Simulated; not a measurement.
Write the native input for the program that does the following.

```
Task                                : band structure
Functional                          : PBEsol
Dispersion                          : D3(BJ)
Potentials or basis                 : SSSP precision PAW
Cutoff                              : 1225 eV
Density cutoff                      : 12245 eV
k mesh                              : 7 × 7 × 4
Occupations                         : fermi-dirac, width 0.15 eV
Spin                                : no spin polarisation
Hubbard terms                       : Sc d U = 3.5 eV
Double counting                     : fll
Path                                : [["G", "M", "K", "G", "A", "L", "H", "A"], ["L", "M"], ["K", "H"]]
Points for each segment of the path : 14
Hubbard projectors                  : ortho-atomic (the default)
```

Crystal: Sc2C.

```
Sc C
1.0
     3.33284    0.00000    0.00000
    -1.66642    2.88632    0.00000
     0.00000    0.00000    5.64987
Sc C
2 1
Cartesian
  -0.0379 1.9460 1.6034
  1.6791 0.9918 4.0487
  -0.0013 0.0171 2.8173
```

The cell comes from a database or a generator and needn't be the stable form of this composition.

The cell isn't the ideal one: atoms moved at random, drawn with an rms of 0.05 Å.

One way to write it, as run:

input.yaml

```yaml
crystal:
  lattice:
    - [3.3328371529, 0.0, 0.0]
    - [-1.6664185764, 2.8863216411, 0.0]
    - [0.0, 0.0, 5.64986816]
  atoms:
    - { symbol: Sc, position: [0.325737, 0.67423, 0.283789] }
    - { symbol: Sc, position: [0.675609, 0.343623, 0.716602] }
    - { symbol: C, position: [0.002564, 0.005915, 0.498648] }
hamiltonian:
  xc: pbesol
  pseudopotentials: { kind: paw, accuracy: stringent, xc_functional: pbe }
  dispersion: d3bj
  hubbard: { sites: [{ species: Sc, l: d, u_eff: 3.5 }], double_counting: fll }
kpoints:
  mp_grid: { grid: [7, 7, 4] }
  band_path:
    path:
      - [[0.0, 0.0, 0.0], [0.5, 0.0, 0.0], [0.3333333333, 0.3333333333, 0.0], [0.0, 0.0, 0.0], [0.0, 0.0, 0.5], [0.5, 0.0, 0.5], [0.3333333333, 0.3333333333, 0.5], [0.0, 0.0, 0.5]]
      - [[0.5, 0.0, 0.5], [0.5, 0.0, 0.0]]
      - [[0.3333333333, 0.3333333333, 0.0], [0.3333333333, 0.3333333333, 0.5]]
    npoints: 14
scf:
  occupations: { method: fermi_dirac, width: 0.15 }
  n_extra_bands: 7
output:
  forces: true
  stress: true
  eigenvalues: true
  fatbands: true
```

Potentials or basis: SSSP precision PAW.

Command:

```console
$ dft run input.yaml --threads 2 --pin off --max-ram 5120MiB --backend cpu --events-out ev --progress --plain --runs-dir out
```

It gave:

| Property | Result |
| --- | --- |
| Pressure | -0.3 GPa |
| Largest force | 0.391 eV/Å |
| Band gap on the k mesh | none (metal or under the smearing width) |

Caveat: U without spin polarisation on a metal has little footing; pairwise dispersion overbinds metals, which lowers pressure and volume; the U is typed as a test and isn't derived for this compound.

It took 49 s on 2 threads of Arm Neoverse V1 (shared host), peak memory 1.4 GiB.
